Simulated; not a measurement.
# P3Ir — ¹⁹³Ir nuclear quadrupole resonance

Cell: a computed structure from the Materials Project (it need not be an observed phase).

```
P Ir
1.0
    -4.02184    4.02184    4.02184
     4.02184   -4.02184    4.02184
     4.02184    4.02184   -4.02184
P Ir
12 4
Direct
  0.13884 0.78429 0.64545
  0.13884 0.49338 0.35455
  0.86116 0.50662 0.64545
  0.35455 0.13884 0.49338
  0.86116 0.21571 0.35455
  0.64545 0.13884 0.78429
  0.50662 0.64545 0.86116
  0.64545 0.86116 0.50662
  0.49338 0.35455 0.13884
  0.35455 0.86116 0.21571
  0.21571 0.35455 0.86116
  0.78429 0.64545 0.13884
  0.50000 0.00000 0.00000
  0.50000 0.50000 0.50000
  0.00000 0.50000 0.00000
  0.00000 0.00000 0.50000
```

Atoms are numbered from 1 in the order listed; like atoms form one site, named after its first atom.

Level of theory: DFT, r2SCAN, plane waves and PAW, scalar-relativistic, 500 eV cutoff, Γ-centred 6×6×6 k-points, Fermi–Dirac smearing 0.05 eV.

¹⁹³Ir: I = 3/2, Q = 751.0 mb (year-2017 value). Static lattice, zero field.

**Question.** At which frequencies do the ¹⁹³Ir NQR lines lie?

**Answer.** For I = 3/2 there is one line, ν = (|C_Q|/2)(1 + η²/3)^½.

```tsv
site	atoms	V_zz (10²¹ V/m²)	C_Q (MHz)	η	line frequencies (MHz)
Ir	13, 14, 15, 16	-4.31	-78.2	0.00	39.1
```

**Question.** And for Ir-191 (I = 3/2, Q = 816.0 mb) on Ir?

**Answer.** C_Q scales with Q to -85.0 MHz, with lines at 42.5 MHz.

An axis of threefold or higher order runs through Ir, so V_zz lies along it and η is zero.

Spin–orbit coupling is left out, which by the program's warning shifts gradients at and beside heavy atoms such as Ir by some per cent, and by up to a factor of two. With a gap of 0.3 eV under a smearing of 0.05 eV the band edges are partly filled, so small gradients can hang on the smearing and the k-mesh.

The run behind this (16 atoms in its input) took 54 s (wall time) on one thread of Intel Xeon Platinum 8375C (Ice Lake). Launch command: `dft run input.yaml --threads 1 --pin off --max-ram 2560MiB --backend cpu --events-out ev --progress --plain --runs-dir out`. The host was shared, and the program was a development build.
